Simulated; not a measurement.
Wanted: the native input for a run.

| Quantity | Value |
| --- | --- |
| Task | single point |
| Functional | PBE |
| Potentials or basis | built-in PAW |
| Cutoff | 420 eV (not typed: the program's choice for these potentials) |
| k mesh | 5 × 5 × 1 |
| Occupations | fermi-dirac, width 0.05 eV |
| Spin | no spin polarisation |
| Boundary along the surface normal | dipole_correction |
| Miller | [0, 0, 1] |
| Adsorbate | H2Se |
| Bulk formula | TiS2 |

Slab: Ti4H2SeS8, a slab with vacuum.

```
S Ti Se H
1.0
     6.82400    0.00000    0.00000
    -3.41200    5.90976    0.00000
     0.00000    0.00000   23.03170
S Ti Se H
8 4 1 2
Direct
  0.33333 0.16667 0.34735
  0.33333 0.66667 0.34735
  0.83333 0.16667 0.34735
  0.83333 0.66667 0.34735
  0.16667 0.33333 0.47098
  0.16667 0.83333 0.47098
  0.66667 0.33333 0.47098
  0.66667 0.83333 0.47098
  0.00000 0.00000 0.40916
  0.00000 0.50000 0.40916
  0.50000 0.00000 0.40916
  0.50000 0.50000 0.40916
  0.57381 0.92334 0.59916
  0.66667 0.83333 0.64657
  0.66667 0.83333 0.55174
```

The cell isn't the ideal one: H2Se (upright) over a top site of the (0 0 1) slab of TiS2, cut from the database cell, not relaxed.

The input as run:

input.yaml

```yaml
crystal:
  lattice:
    - [6.8240011452, 0.0, 0.0]
    - [-3.4120005726, 5.9097583472, 0.0]
    - [0.0, 0.0, 23.0317]
  atoms:
    - { symbol: S, position: [0.3333333334, 0.1666666667, 0.3473473517] }
    - { symbol: S, position: [0.3333333334, 0.6666666667, 0.3473473517] }
    - { symbol: S, position: [0.8333333333, 0.1666666667, 0.3473473517] }
    - { symbol: S, position: [0.8333333333, 0.6666666667, 0.3473473517] }
    - { symbol: Ti, position: [0.0, 0.0, 0.4091643257] }
    - { symbol: Ti, position: [0.0, 0.5, 0.4091643257] }
    - { symbol: Ti, position: [0.5, 0.0, 0.4091643257] }
    - { symbol: Ti, position: [0.5, 0.5, 0.4091643257] }
    - { symbol: S, position: [0.1666666666, 0.3333333333, 0.4709812997] }
    - { symbol: S, position: [0.1666666667, 0.8333333333, 0.4709812997] }
    - { symbol: S, position: [0.6666666666, 0.3333333333, 0.4709812997] }
    - { symbol: S, position: [0.6666666666, 0.8333333333, 0.4709812997] }
    - { symbol: Se, position: [0.5738070328, 0.9233404355, 0.5991568143] }
    - { symbol: H, position: [0.6666666666, 0.8333333333, 0.6465740697] }
    - { symbol: H, position: [0.6666666666, 0.8333333333, 0.551739559] }
hamiltonian:
  xc: pbe
  pseudopotentials: { kind: paw }
kpoints:
  mp_grid: { grid: [5, 5, 1] }
scf:
  occupations: { method: fermi_dirac, width: 0.05 }
output:
  forces: true
  eigenvalues: true
  write_density: true
  write_potential: true
  elf: true
  volumetric_format: npy
efield:
  axis: 3
  dipole_correction: true
  ramp_width: 0.04
```

Potentials or basis: built-in PAW.

Launch:

```console
$ dft run input.yaml --threads 4 --pin off --max-ram 11264MiB --backend cpu --events-out ev --progress --plain --runs-dir out
```

Results of the run:

The largest force is 1.431 eV/Å and the band gap on the k mesh is 0.07 eV, direct. The work function of the upper face is 5.61 eV, the work function of the lower face is 5.80 eV and the dipole across the slab is 0.044 e·Å.

Caveat: odd divisions of the mesh miss points on the zone boundary, where band edges often lie, so the gap on the mesh can be too wide.

Wall time 40 s on 4 threads of Arm Neoverse V1 (shared host), peak memory 2.1 GiB.
